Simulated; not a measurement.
# TiCo (Pm-3m): notebook

One crystal, TiCo, is run at these levels: PBE; tasks: single point.

Everything below comes from runs of the program. Logs are shortened: lines on timing, memory, paths and dates and some standing lists are left out, and cuts for length are marked.

## 1. Starting point

Symmetry: Pm-3m, No. 221, cubic system. Conventional cell: a = 2.986 Å, b = 2.986 Å, c = 2.986 Å, α = 90.00°, β = 90.00°, γ = 90.00°. Co (site symmetry m-3m) has 8 Ti at 2.59 Å as nearest neighbours. Around Ti (site symmetry m-3m) lie 8 Co at 2.59 Å.

The cell comes from a database or a generator and needn't be the stable form of this composition.

## 2. Single point, PBE, collinear spin, ferromagnetic start

File input.yaml:

```yaml
crystal:
  lattice:
    - [2.98611099, 0.0, 0.0]
    - [0.0, 2.98611099, 0.0]
    - [0.0, 0.0, 2.98611099]
  atoms:
    - { symbol: Co, position: [0.5, 0.5, 0.5], spin: 2.0 }
    - { symbol: Ti, position: [0.0, 0.0, 0.0], spin: 1.0 }
hamiltonian:
  xc: pbe
  pseudopotentials: { kind: paw }
magnetization:
  spin_polarized: true
  initial_magnetization: 3.0
  spin_locking: { lock_magnetization: hard }
kpoints:
  mp_grid: { grid: [8, 8, 8] }
scf:
  occupations: { method: fermi_dirac, width: 0.05 }
  lower_state_search: "off"
output:
  forces: true
  stress: true
  eigenvalues: true
  write_density: true
  write_potential: true
  elf: true
  volumetric_format: npy
```

Potentials or basis: built-in PAW.

The run is started by

```
$ dft run input.yaml --threads 2 --pin off --max-ram 5632MiB --backend cpu --events-out ev --progress --plain --runs-dir out
```

Output:

```text
Warning: output.stress: scf.convergence.dr2_threshold = 1e-7 eV (the SCF's general default) is looser than the 2e-10 eV advised for a printed stress (1e-10 eV for each atom of the cell: 2). What an SCF threshold leaves in a stress goes as its square root, and in the free energy as the threshold itself, and one threshold admits the most on a small cell: of the crystals measured, under no hybrid functional and no lock of the moments, on runs that ended without the residual-converged pass, on stresses that held no estimate of that error, the worst erred by over 100 MPa in a component at 1e-7 eV an atom and by under 5 at 1e-10. Set scf.convergence.dr2_threshold to 2e-10 eV or tighter. The threshold is an SCF's pass mark: one that does not reach it within its budget of iterations ends unconverged, or closes short of it on a stop that the run arms, and scf.convergence.dr2_threshold's page says what that costs each kind of run
Warning: RAYON_NUM_THREADS=2 ignored (pool sized by the plan → 2); use --threads N
Engine: dft, aarch64-unknown-linux-gnu
Pseudopotentials: kind: paw
Pseudopotential: Co, paw, valence charge 17, recommended cutoff 420 eV (normal), Co.paw
Pseudopotential: Ti, paw, valence charge 12, recommended cutoff 420 eV (normal), Ti.paw
Functional definition: PBE
  parameter kappa = 0.804
  parameter beta = 0.06672455060314922
  exchange = pbe_x(kappa = kappa, mu = beta*pi^2/3)
  correlation = pbe_c(beta = beta)
Crystal: 2 atoms, lattice volume = 26.627 Å³
Basis set: ecut = 420 eV, 485 PW (Γ), exchange–correlation on 40×40×40 points (8 copies of the dense FFT grid, shifted against one another)
Bands: 20, of which v1, the nominal top of the filled ones, is band 15 counted from 1 (14 counted from 0)
Symmetry: 48 space group operations
Space group: Pm-3m (ITA 221), of the structure as read, at distance tolerance 3.0e-5 Å
Magnetic group: BNS 221.92 (UNI 1594), of the structure as read, at distance tolerance 3.0e-5 Å
k-points: 35 of 512
Non-local potential: Co, projectors of the file, l = 0: 3, l = 1: 2, l = 2: 3, l = 3: 1
Non-local potential: Ti, projectors of the file, l = 0: 3, l = 1: 2, l = 2: 3, l = 3: 1
PAW form: soft (Blöchl's): semilocal exchange-correlation on the pseudo side does not see the compensation charge
PAW one-centre angular grid: Co, 590 points (default); XC on 64 Gauss nodes
PAW one-centre angular grid: Ti, 590 points (default); XC on 64 Gauss nodes
Initial density: superposition of atomic densities (chi_scale 0.1, normalization cell)
Starting moments: Σ|m| = 3 μB on 2 of 2 sites
Initial wavefunctions: pseudopotential atomic-orbital guess
Functional: x = pbe(κ = 0.804, μ = 0.2195149727645171), c = pbe(β = 0.06672455060314922)
SCF iter   1: F=—  HF=-7625.597240 eV  |F-HF|=—  |Δ(HF+E_count)|=         —  Δρ=5.28e-2 (↑5.28e-2 ↓3.84e-2)  dr2=2.11e0  dr2_m=1.65e-1  M=3.000 μB ∫|m|=3.000 μB  β_m=0.30  ethr=3.10e-3  ⟨swp⟩=3.7  Hψ=5230  notcnv=0
preconditioner: auto → none  [metal: Δε(μ)=0.043 eV  Ē_g=5.148 eV  σ=0.050 eV  W_gap=0.21  n_scr=6 (ndim 8)  ℏωp=25.9 eV  f_vac=0.000  D(μ)=3.03/eV (n_scr^D=32)  sad-step TF]
SCF iter   2: F=—  HF=-7625.441758 eV  |F-HF|=—  |Δ(HF+E_count)|=   1.55e-1  Δρ=4.37e-2 (↑3.05e-2 ↓4.37e-2)  dr2=5.69e-1  dr2_m=1.17e-1  M=3.000 μB ∫|m|=3.000 μB  β_m=0.31  ethr=3.10e-3  ⟨swp⟩=2.0  Hψ=2292  notcnv=0  defer=39
SCF iter   3: F=—  HF=-7625.413313 eV  |F-HF|=—  |Δ(HF+E_count)|=   2.84e-2  Δρ=3.18e-2 (↑2.25e-2 ↓3.18e-2)  dr2=6.08e-1  dr2_m=4.40e-2  M=3.000 μB ∫|m|=3.000 μB  β_m=0.29  ethr=1.96e-3  ⟨swp⟩=2.1  Hψ=2209  notcnv=0  defer=39
SCF iter   4: F=—  HF=-7625.407368 eV  |F-HF|=—  |Δ(HF+E_count)|=   5.95e-3  Δρ=1.28e-2 (↑4.31e-3 ↓1.28e-2)  dr2=2.38e-2  dr2_m=1.19e-2  M=3.000 μB ∫|m|=3.000 μB  β_m=0.54  ethr=1.96e-3  ⟨swp⟩=2.0  Hψ=2198  notcnv=0  defer=41
SCF iter   5: F=—  HF=-7625.427722 eV  |F-HF|=—  |Δ(HF+E_count)|=   2.04e-2  Δρ=5.79e-3 (↑3.62e-3 ↓5.79e-3)  dr2=2.28e-2  dr2_m=1.14e-3  M=3.000 μB ∫|m|=3.000 μB  β_m=0.49  ethr=8.22e-5  ⟨swp⟩=2.3  Hψ=2526  notcnv=0  defer=41
SCF iter   6: F=—  HF=-7625.425789 eV  |F-HF|=—  |Δ(HF+E_count)|=   1.93e-3  Δρ=1.19e-3 (↑7.29e-4 ↓1.19e-3)  dr2=2.57e-4  dr2_m=1.29e-4  M=3.000 μB ∫|m|=3.000 μB  β_m=0.74  ethr=7.85e-5  ⟨swp⟩=2.0  Hψ=1762  notcnv=0  defer=41
SCF iter   7: F=—  HF=-7625.426098 eV  |F-HF|=—  |Δ(HF+E_count)|=   3.09e-4  Δρ=3.14e-4 (↑2.51e-4 ↓3.14e-4)  dr2=1.28e-5  dr2_m=1.04e-5  M=3.000 μB ∫|m|=3.000 μB  β_m=0.74  ethr=8.85e-7  ⟨swp⟩=2.2  Hψ=2082  notcnv=0  defer=41
SCF iter   8: F=—  HF=-7625.426131 eV  |F-HF|=—  |Δ(HF+E_count)|=   3.36e-5  Δρ=8.02e-4 (↑2.39e-4 ↓8.02e-4)  dr2=2.57e-4  dr2_m=2.03e-5  M=3.000 μB ∫|m|=3.000 μB  β_m=0.74  ethr=4.42e-8  ⟨swp⟩=2.0  Hψ=2410  notcnv=0  defer=41
SCF iter   9: F=—  HF=-7625.426116 eV  |F-HF|=—  |Δ(HF+E_count)|=   1.54e-5  Δρ=1.67e-4 (↑3.37e-5 ↓1.67e-4)  dr2=1.02e-5  dr2_m=1.38e-6  M=3.000 μB ∫|m|=3.000 μB  β_m=0.87  ethr=4.42e-8  ⟨swp⟩=2.0  Hψ=1849  notcnv=0  defer=41
SCF iter  10: F=-7625.426115 eV  HF=-7625.426115 eV  |F-HF|=4.55e-9  |Δ(HF+E_count)|=   7.63e-7  Δρ=9.71e-6 (↑9.71e-6 ↓3.83e-6)  dr2=1.48e-8  dr2_m=8.31e-9  M=3.000 μB ∫|m|=3.000 μB  ethr=3.45e-10  ⟨swp⟩=8.6  Hψ=8485  notcnv=0
SCF 1 converged in 10 iterations: F = -7625.426115 eV  dr2 = 1.48e-8
SCF converged after 10 iterations
Stability checked in part: among states of this total moment the steps that led to this state did not find it unstable. No probe was made; neither looks for a lower state of another moment (fixed_total_moment; see scf.lower_state_search)
Magnetization: 3.0000 μB (16.0000 up, 13.0000 down)
Absolute magnetization: 3.0000 μB (∫|ρ↑−ρ↓|, with the PAW one-centre terms)
Spin contamination: 0.0149 ħ² per cell (⟨S²⟩ above its minimum at these occupations)
Per-site moments (μB) at R_I (Å): [(1.858616507561823, 1.0667447900422087), (0.7281085013166584, 1.0667447900422087)]
Free energy (F): -7625.426115 eV
Harris-Foulkes:  -7625.426115 eV  (|F-HF|=4.55e-9)
Internal energy: -7625.398020 eV  (E = F + TS)
E sigma→0 (E₀):  -7625.412067 eV
Entropy (-TS):   -0.028095 eV (-14.048 meV/atom)
Fermi energy:    16.315436 (↑ 17.153166, ↓ 15.477707) eV
--- Per-component energies (eV) ---
  E_band       = -402.094176
  E_kinetic    = 730.351660
  E_local      = -3887.747527  (includes V_loc(G=0)·N_el)
  E_nonlocal   = 463.700457
  E_hartree    = 1641.729613
  E_xc         = -257.508309
  E_vxc        = -328.515370  (∫ρ·V_xc dr)
  E_paw        = -2564.874653  (= ΣΔE_a)
  E_vpaw       = -663.351732  (= ΣTr[D̂ρ^β])
  E_aug_tail   = 0.000179  (compensation charges beyond the density's cutoff)
  E_ewald      = -3751.049440
  E_smearing   = -0.028095  (= −TS)
  E_closure    = 0.000000  (closes the sum)
  Σ components = -7625.426115   (vs F -7625.426115, Δ=0.00e0)
--- Forces (eV/Å), atoms counted from 1 ---
  atom   1  Co     0.00000000    -0.00000000     0.00000000
  atom   2  Ti    -0.00000000     0.00000000     0.00000000
  max |Σ_I F_I| component: 1.21e-28 eV/Å
--- Stress (GPa, compression-positive) ---
       11.940079      -0.000000       0.000000
        0.000000      11.940079       0.000000
        0.000000       0.000000      11.940079
  P = ⅓ Tr σ = 11.9401 GPa (119.401 kbar)
--- Band table (eV; the first three rows and the last of 70) ---
  k-point 0 ↑: bands = ["-79.7755", "-43.0348", "-43.0348", "-43.0348", "-40.1326", "-16.2765", "-16.2765", "-16.2765", "8.5772", "11.9730", "11.9730", "14.1814", "14.1814", "14.1814", "16.8803", "16.8803", "19.5213", "19.5213", "19.5213", "25.1872"]
  k-point 1 ↑: bands = ["-79.7753", "-43.0390", "-43.0345", "-43.0345", "-40.1267", "-16.3241", "-16.2732", "-16.2732", "8.8857", "12.0859", "12.1029", "14.1544", "14.1544", "14.2212", "16.7578", "16.9209", "19.1045", "19.1045", "19.4703", "23.9004"]
  k-point 2 ↑: bands = ["-79.7749", "-43.0491", "-43.0338", "-43.0338", "-40.1123", "-16.4376", "-16.2652", "-16.2652", "9.7569", "12.3904", "12.4061", "14.0941", "14.0941", "14.3207", "16.4272", "16.8398", "18.3121", "18.3121", "19.3436", "21.8604"]
  k-point 34 ↓: bands = ["-77.7187", "-41.0468", "-41.0468", "-41.0468", "-39.3322", "-15.8029", "-15.8029", "-15.8029", "14.5573", "14.5573", "14.5573", "15.0584", "15.0584", "15.0584", "16.9139", "16.9139", "20.8812", "20.8812", "23.8881", "25.5693"]
```

It took 2.3 s on 2 threads of Arm Neoverse V1, shared host; peak memory 0.31 GiB.

What came out:

```
Free energy     : -7625.4261 eV
Pressure        : 11.9 GPa
Net moment      : 3.00 μB per cell
Absolute moment : 3.00 μB per cell
Site moments    : Co +1.86; Ti +0.73 μB
```

Caveat: the total moment is fixed, so each spin has its own Fermi level; the thresholds are loose for stress.

## 3. Single point, PBE, collinear spin, ferromagnetic start

File input.yaml:

```yaml
crystal:
  lattice:
    - [2.98611099, 0.0, 0.0]
    - [0.0, 2.98611099, 0.0]
    - [0.0, 0.0, 2.98611099]
  atoms:
    - { symbol: Co, position: [0.5, 0.5, 0.5], spin: 2.5333333333 }
    - { symbol: Ti, position: [0.0, 0.0, 0.0], spin: 1.2666666667 }
hamiltonian:
  xc: pbe
  pseudopotentials: { kind: paw }
magnetization:
  spin_polarized: true
  initial_magnetization: 3.8
  spin_locking: { lock_magnetization: hard }
kpoints:
  mp_grid: { grid: [8, 8, 8] }
scf:
  occupations: { method: fermi_dirac, width: 0.05 }
  lower_state_search: "off"
output:
  forces: true
  stress: true
  eigenvalues: true
```

Potentials or basis: built-in PAW.

The run is started by

```
$ dft run input.yaml --threads 2 --pin off --max-ram 5632MiB --backend cpu --events-out ev --progress --plain --runs-dir out
```

It took 1.8 s on 2 threads of Arm Neoverse V1, shared host; peak memory 0.3 GiB.

It converged, with:

* Free energy: -7624.6326 eV
* Pressure: 18.7 GPa
* Net moment: 3.80 μB per cell
* Absolute moment: 3.80 μB per cell
* Site moments: Co +2.10; Ti +1.07 μB

Caveat: the total moment is fixed, so each spin has its own Fermi level; the thresholds are loose for stress.

## 4. Single point, PBE, collinear spin, ferromagnetic start

Edit input.yaml of step 3 so:

```diff
@@ -6,4 +6,4 @@
   atoms:
-    - { symbol: Co, position: [0.5, 0.5, 0.5], spin: 2.5333333333 }
-    - { symbol: Ti, position: [0.0, 0.0, 0.0], spin: 1.2666666667 }
+    - { symbol: Co, position: [0.5, 0.5, 0.5], spin: 3.0 }
+    - { symbol: Ti, position: [0.0, 0.0, 0.0], spin: 1.5 }
 hamiltonian:
@@ -13,3 +13,3 @@
   spin_polarized: true
-  initial_magnetization: 3.8
+  initial_magnetization: 4.5
   spin_locking: { lock_magnetization: hard }
```

The run is started by

```
$ dft run input.yaml --threads 2 --pin off --max-ram 5632MiB --backend cpu --events-out ev --progress --plain --runs-dir out
```

It took 2.1 s on 2 threads of Arm Neoverse V1, shared host; peak memory 0.3 GiB.

The run converged. Its results:

```
Free energy     : -7623.7653 eV
Pressure        : 25.5 GPa
Net moment      : 4.50 μB per cell
Absolute moment : 4.50 μB per cell
Site moments    : Co +2.32; Ti +1.37 μB
```

Caveat: the total moment is fixed, so each spin has its own Fermi level; the thresholds are loose for stress.

## 5. Single point, PBE, collinear spin, ferromagnetic start

Edit input.yaml of step 4 so:

```diff
@@ -6,4 +6,4 @@
   atoms:
-    - { symbol: Co, position: [0.5, 0.5, 0.5], spin: 3.0 }
-    - { symbol: Ti, position: [0.0, 0.0, 0.0], spin: 1.5 }
+    - { symbol: Co, position: [0.5, 0.5, 0.5], spin: 4.0 }
+    - { symbol: Ti, position: [0.0, 0.0, 0.0], spin: 2.0 }
 hamiltonian:
@@ -13,3 +13,3 @@
   spin_polarized: true
-  initial_magnetization: 4.5
+  initial_magnetization: 6.0
   spin_locking: { lock_magnetization: hard }
```

Potentials or basis: built-in PAW.

The run is started by

```
$ dft run input.yaml --threads 2 --pin off --max-ram 5632MiB --backend cpu --events-out ev --progress --plain --runs-dir out
```

Output:

```text
Warning: output.stress: scf.convergence.dr2_threshold = 1e-7 eV (the SCF's general default) is looser than the 2e-10 eV advised for a printed stress (1e-10 eV for each atom of the cell: 2). What an SCF threshold leaves in a stress goes as its square root, and in the free energy as the threshold itself, and one threshold admits the most on a small cell: of the crystals measured, under no hybrid functional and no lock of the moments, on runs that ended without the residual-converged pass, on stresses that held no estimate of that error, the worst erred by over 100 MPa in a component at 1e-7 eV an atom and by under 5 at 1e-10. Set scf.convergence.dr2_threshold to 2e-10 eV or tighter. The threshold is an SCF's pass mark: one that does not reach it within its budget of iterations ends unconverged, or closes short of it on a stop that the run arms, and scf.convergence.dr2_threshold's page says what that costs each kind of run
Warning: RAYON_NUM_THREADS=2 ignored (pool sized by the plan → 2); use --threads N
[... 9 set-up lines as earlier in the session ...]
Crystal: 2 atoms, lattice volume = 26.627 Å³
Basis set: ecut = 420 eV, 485 PW (Γ), exchange–correlation on 40×40×40 points (8 copies of the dense FFT grid, shifted against one another)
Bands: 22, of which v1, the nominal top of the filled ones, is band 15 counted from 1 (14 counted from 0)
[... 2 set-up lines as earlier in the session ...]
Magnetic group: BNS 221.92 (UNI 1594), of the structure as read, at distance tolerance 3.0e-5 Å
k-points: 35 of 512
[... 5 set-up lines as earlier in the session ...]
[... 16 lines left out ...]
SCF iter  11: F=-7621.032874 eV  HF=-7621.032874 eV  |F-HF|=1.64e-11  |Δ(HF+E_count)|=  8.11e-10  Δρ=7.04e-7 (↑2.48e-7 ↓7.04e-7)  dr2=7.60e-11  dr2_m=3.42e-11  M=6.000 μB ∫|m|=6.000 μB  ethr=1.07e-10  ⟨swp⟩=2.0  Hψ=4308  notcnv=0
SCF 1 converged in 11 iterations: F = -7621.032874 eV  dr2 = 7.60e-11
SCF converged after 11 iterations
Stability checked in part: among states of this total moment the steps that led to this state did not find it unstable. No probe was made; neither looks for a lower state of another moment (fixed_total_moment; see scf.lower_state_search)
an eigenvalue changed by more than its tolerance at an iteration that met the thresholds in force, so the SCF went on 1 time: the last check found none over its tolerance
Magnetization: 6.0000 μB (17.5000 up, 11.5000 down)
Absolute magnetization: 6.0000 μB (∫|ρ↑−ρ↓|, with the PAW one-centre terms)
Spin contamination: 0.0029 ħ² per cell (⟨S²⟩ above its minimum at these occupations)
Per-site moments (μB) at R_I (Å): [(2.8620439364520105, 1.0667447900422087), (1.9204467582388878, 1.0667447900422087)]
Free energy (F): -7621.032874 eV
Harris-Foulkes:  -7621.032874 eV  (|F-HF|=1.64e-11)
Internal energy: -7621.005239 eV  (E = F + TS)
E sigma→0 (E₀):  -7621.019057 eV
Entropy (-TS):   -0.027635 eV (-13.818 meV/atom)
Fermi energy:    16.976349 (↑ 19.274998, ↓ 14.677699) eV
--- Per-component energies (eV) ---
  E_band       = -401.232048
  E_kinetic    = 733.372777
  E_local      = -3885.309645  (includes V_loc(G=0)·N_el)
  E_nonlocal   = 468.255312
  E_hartree    = 1637.653962
  E_xc         = -258.028591
  E_vxc        = -329.287406  (∫ρ·V_xc dr)
  E_paw        = -2565.899803  (= ΣΔE_a)
  E_vpaw       = -663.570525  (= ΣTr[D̂ρ^β])
  E_aug_tail   = 0.000188  (compensation charges beyond the density's cutoff)
  E_ewald      = -3751.049440
  E_smearing   = -0.027635  (= −TS)
  E_closure    = -0.000000  (closes the sum)
  Σ components = -7621.032874   (vs F -7621.032874, Δ=0.00e0)
--- Forces (eV/Å), atoms counted from 1 ---
  atom   1  Co     0.00000000    -0.00000000    -0.00000000
  atom   2  Ti    -0.00000000    -0.00000000    -0.00000000
  max |Σ_I F_I| component: 2.69e-28 eV/Å
--- Stress (GPa, compression-positive) ---
       43.805354      -0.000000       0.000000
       -0.000000      43.805354       0.000000
        0.000000       0.000000      43.805354
  P = ⅓ Tr σ = 43.8054 GPa (438.054 kbar)
--- Band table (eV; the first three rows and the last of 70) ---
  k-point 0 ↑: bands = ["-81.6424", "-44.8700", "-44.8700", "-44.8700", "-38.6571", "-14.9138", "-14.9138", "-14.9138", "7.9984", "10.9734", "10.9734", "12.4204", "12.4204", "12.4204", "17.1413", "17.1413", "20.3385", "20.3385", "20.3385", "24.5622", "24.5622", "24.5622"]
  k-point 1 ↑: bands = ["-81.6422", "-44.8735", "-44.8698", "-44.8698", "-38.6512", "-14.9684", "-14.9100", "-14.9100", "8.3102", "11.0572", "11.0936", "12.3892", "12.3892", "12.4448", "17.0597", "17.1190", "19.8117", "19.8117", "20.3047", "23.4750", "25.3896", "25.3896"]
  k-point 2 ↑: bands = ["-81.6418", "-44.8818", "-44.8691", "-44.8691", "-38.6367", "-15.0985", "-14.9007", "-14.9007", "9.1867", "11.2730", "11.3966", "12.3161", "12.3161", "12.5047", "16.7017", "16.8463", "18.9091", "18.9091", "20.2221", "21.9581", "27.2092", "27.2092"]
  k-point 34 ↓: bands = ["-78.6716", "-41.9818", "-41.9818", "-41.9818", "-36.7637", "-13.3638", "-13.3638", "-13.3638", "14.2603", "14.2603", "14.2603", "15.7389", "15.7389", "16.2726", "16.2726", "16.2726", "23.1003", "23.1003", "23.8856", "26.4261", "26.4261", "26.4261"]
```

Wall time 2.1 s (2 threads of Arm Neoverse V1, shared host); peak memory 0.3 GiB.

Results:

| Quantity | Value |
| --- | --- |
| Free energy | -7621.0329 eV |
| Pressure | 43.8 GPa |
| Net moment | 6.00 μB per cell |
| Absolute moment | 6.00 μB per cell |
| Site moments | Co +2.86; Ti +1.92 μB |

Caveat: the pressure on the cell as given is tens of GPa; the total moment is fixed, so each spin has its own Fermi level; the thresholds are loose for stress.

## 6. Overview

| fixed moment (μB) | pressure (GPa) | moment (μB) |
| --- | --- | --- |
| 3.0 | 11.9 | 3.00 |
| 3.8 | 18.7 | 3.80 |
| 4.5 | 25.5 | 4.50 |
| 6.0 | 43.8 | 6.00 |

Alike in all rows: task single point; level PBE; potentials or basis built-in PAW; spin collinear, ferromagnetic start; cell as given; k mesh 8 × 8 × 8; cutoff (eV) 420; smearing fermi-dirac 0.05 eV.

Caveats: the total moment is fixed, so each spin has its own Fermi level; the thresholds are loose for stress; the pressure on the cell as given is tens of GPa (some runs).

Absolute energies hang on the potentials; compare differences alone.
